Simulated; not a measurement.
Predict the output of the script below (unnamed code's Python interface).

The script, `gan.py`:
```python
"""Exact exchange and the gap of GaN."""

import dft as az
import numpy as np
from pymatgen.core import Lattice, Structure
from pymatgen.io.ase import AseAtomsAdaptor


def count_gap(report):
    # lowest empty less highest filled band, counting bands; zero where they overlap
    return max(report.get("gap_by_band_count_ev") or 0.0, 0.0)


def main() -> None:
    pmg_structure = Structure(
        Lattice([(0.0, 2.253501, 2.253501), (2.253501, 0.0, 2.253501), (2.253501, 2.253501, 0.0)]),
        ["Ga", "N"],
        [
            (0.0, 0.0, 0.0),
            (0.75, 0.75, 0.75),
        ],
    )
    xtal = az.Crystal.from_ase(AseAtomsAdaptor.get_atoms(pmg_structure))

    base = (
        xtal.calculation()
        .kpoints(4)
        .occupations("fermi_dirac", width=0.05)
        .basis(40)
        .scf(max_iterations=70)
        .band_table()
    )
    rows = []
    for value in [0.15, 0.3]:
        summary = base.functional(exchange="pbe", correlation="pbe", exact_fraction=value, screening=0.11 / az.bohr).run().report
        width = summary["fermi_energy_ev"] - min(e for e in summary["eigenvalues_ev"][0] if e > summary["fermi_energy_ev"] - 10)
        rows.append((value, count_gap(summary), width, summary.get("hybrid", {}).get("n_outer", 0), summary["n_iterations"]))
    print("exact fraction  gap by band count eV  E_F less lowest level within 10 eV (first k)  exchange loops      iterations")
    for row in rows:
        print(f"{str(row[0]):>14s}  {row[1]:20.3f}  {row[2]:44.3f}  {row[3]:14d}  {row[4]:14d}")


if __name__ == "__main__":
    main()
```

Running `python gan.py` prints:
```text
DeckWarning: basis.ecutwfc = 40 eV is below the records' recommended 420 eV, and the density's cutoff is lower with it unless basis.ecutrho_ratio is high enough to keep the records' density cutoff: compare with a run at a higher cutoff
DeckWarning: basis.ecutrho_ratio 4 (ecutrho = 160 eV, dense FFT grid 8×8×8): the grid does not resolve the core-correction charge of Ga (measure 0.69 e/Å^2.5), N (0.59); warned from 0.08. The energy and each atom's force then go with where the atoms sit on the grid: on a 12-atom cubic HfO2 cell under PBE a rigid shift [...]
RunWarning: the band table was not solved further: it holds the self-consistency loop's bands, with their levels recomputed under the Hamiltonian with the final state's exchange operator (bands.levels_recomputed in the JSON report says how far they moved); a product that reads the run's bands in place, but [...]
exact fraction  gap by band count eV  E_F less lowest level within 10 eV (first k)  exchange loops      iterations
          0.15                 0.000                                         9.544               2              16
           0.3                 0.000                                        10.000               2              14
```
(Warnings from the package without file and line, shortened.)

Notes:
- The input holds a mistake (a cutoff meant in rydberg is read as eV, so the basis is far too small), so what it prints is no property of GaN.
- For a metal this mesh is far too coarse, so the numbers only illustrate the procedure.
- A gap by band count of zero or less means overlapping bands, a metal.
- The structure comes from a database of computed cells and needn't be a stable or known phase.
- Levels are Kohn-Sham eigenvalues on this mesh, without spin-orbit coupling.
- Gaps are read on a coarse mesh, so the true band edges can lie between its points. Spin-orbit coupling is left out, which matters for heavy elements.
- Timing: 4.3 s on 1 thread of Arm Neoverse V1 (shared host), peak memory 0.43 GiB.
